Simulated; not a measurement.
Runs of the program on Ti2O. It takes space group P-3m1 (No. 164, trigonal). The conventional cell has a = 2.919 Å, b = 2.919 Å, c = 4.713 Å, α = 90.00°, β = 90.00°, γ = 120.00°. Around Ti (site symmetry 3m) lie 3 O at 2.14 Å. O (site symmetry -3m) has 6 Ti at 2.14 Å as nearest neighbours.

```csv
task,level,potentials or basis,k mesh,cutoff (eV),smearing,broadening,points for each segment of the path,mesh quality,gap on the mesh (eV),V0 of scaled cells (Å³/atom),B0 (GPa)
optical spectrum,HSE03+D4,built-in PAW,5 × 5 × 3,420,gaussian 0.1 eV,0.1 eV,-,coarse,none,-,-
band structure,BLYP+D3(BJ)+ATM,built-in PAW polarizable,10 × 10 × 6,420,cold 0.01 eV,-,14,not flagged,none,-,-
equation of state,LDA,built-in PAW,10 × 10 × 6,420,fermi-dirac 0.05 eV,-,-,not flagged,-,11.50,214
equation of state,r2SCAN,built-in PAW,10 × 10 × 6,500,fermi-dirac 0.05 eV,-,-,not flagged,-,12.09,(a)
phonons,PBEsol,built-in PAW,10 × 10 × 6,420,fermi-dirac 0.05 eV,-,-,not flagged,none,-,-
```

Alike in all rows: no spin polarisation; cell as given.

**Question.** Estimate the missing entries.

**Answer.** (a) 197.

Caveats: some runs use coarse meshes; the PAW data sets come from PBE, with cores solved anew for the run's functional, which leaves a small shift of forces and pressure; pairwise dispersion overbinds metals, which lowers pressure and volume (some runs); semilocal functionals often make such compounds metallic where correlation or magnetic order opens a gap, which also shifts bond lengths (some runs); the cell was scaled at fixed shape and fractional positions, which overstates the stiffness of a crystal with free parameters, most of all of layers and chains (some runs); the potentials were made for another functional, which shifts forces and pressure (some runs).

A k mesh can miss the band edges.

A gap of «none» marks a metal or a gap under the smearing width.

Not every run made on this cell is shown here.

Timing: 5 timed runs behind this took 2.9 to 43 s of wall time each (median 25 s), on 1 to 2 threads of various Arm Neoverse and Intel Xeon processors. Of these: LDA equation of state (3 atoms), 19 s on one thread; r2SCAN equation of state (3 atoms), 38 s on one thread; PBEsol phonon run, 43 s on 2 threads. Launch command of the longest: `dft run input.yaml --threads 2 --pin off --max-ram 5632MiB --backend cpu --events-out ev --progress --plain --runs-dir out`. Each time covers all that its run computed. The hosts were shared with other jobs. The program was a development build.
